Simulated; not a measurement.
**Relativity along a family in space group Im-3m**

All-electron LAPW with PBE. Each compound is solved scalar-relativistically and non-relativistic at one fixed cell (conventional cell and sites; prototypes and MP cells are computed structures that needn't be known phases). Gaps are the smallest over the k mesh and a high-symmetry path, and those under 0.4 eV may close elsewhere:

Li: a = 3.50 Å, b = 3.50 Å, c = 3.50 Å; Li 2a (0.000 0.000 0.000); 15×15×15 mesh, smearing 0.08 eV, COD 9011628, measured
Mg: a = 3.58 Å, b = 3.58 Å, c = 3.58 Å; Mg 2a (0.000 0.000 0.000); 13×13×13 mesh, smearing 0.05 eV, bcc type, relaxed by us
Rh: a = 3.07 Å, b = 3.07 Å, c = 3.07 Å; Rh 2a (0.000 0.000 0.000); 16×16×16 mesh, smearing 0.05 eV, bcc type, relaxed by us
Ta: a = 3.30 Å, b = 3.30 Å, c = 3.30 Å; Ta 2a (0.000 0.000 0.000); 17×17×17 mesh, smearing 0.08 eV, COD 1541266, reported
Tl: a = 3.88 Å, b = 3.88 Å, c = 3.88 Å; Tl 2a (0.000 0.000 0.000); 13×13×13 mesh, smearing 0.05 eV, COD 9008555, reported
Ra: a = 5.15 Å, b = 5.15 Å, c = 5.15 Å; Ra 2a (0.000 0.000 0.000); 11×11×11 mesh, smearing 0.03 eV, COD 1509139, reported

```json
{"compound": "Li", "largest Z": "3", "P scalar (GPa)": "-0.7", "P non-relativistic less P scalar (GPa)": "0.00", "gap scalar (eV)": "none", "gap non-relativistic (eV)": "none"}
{"compound": "Mg", "largest Z": "12", "P scalar (GPa)": "0.0", "P non-relativistic less P scalar (GPa)": "+0.03", "gap scalar (eV)": "none", "gap non-relativistic (eV)": "none"}
{"compound": "Rh", "largest Z": "45", "P scalar (GPa)": "0.0", "P non-relativistic less P scalar (GPa)": "?", "gap scalar (eV)": "none", "gap non-relativistic (eV)": "none"}
{"compound": "Ta", "largest Z": "73", "P scalar (GPa)": "3.1", "P non-relativistic less P scalar (GPa)": "?", "gap scalar (eV)": "none", "gap non-relativistic (eV)": "none"}
{"compound": "Tl", "largest Z": "81", "P scalar (GPa)": "2.3", "P non-relativistic less P scalar (GPa)": "+2.45", "gap scalar (eV)": "none", "gap non-relativistic (eV)": "none"}
{"compound": "Ra", "largest Z": "88", "P scalar (GPa)": "0.3", "P non-relativistic less P scalar (GPa)": "?", "gap scalar (eV)": "none", "gap non-relativistic (eV)": "none"}
```

(1) Give the missing entry: row "Ra", column "P non-relativistic less P scalar (GPa)".

(2) Give the missing entry: row "Ta", column "P non-relativistic less P scalar (GPa)".

(3) What belongs in the row "Rh", column "P non-relativistic less P scalar (GPa)"?

## Answers

(1) -0.43.

(2) +6.95.

(3) +8.33.

Time and hardware: 12 timed runs behind this needed 2.1 to 27 s of wall time each (median 12 s), on one thread of various AMD EPYC, Arm Neoverse and Intel Xeon processors (where recorded). Some hosts were shared, so the times are rough. The program was a development build.
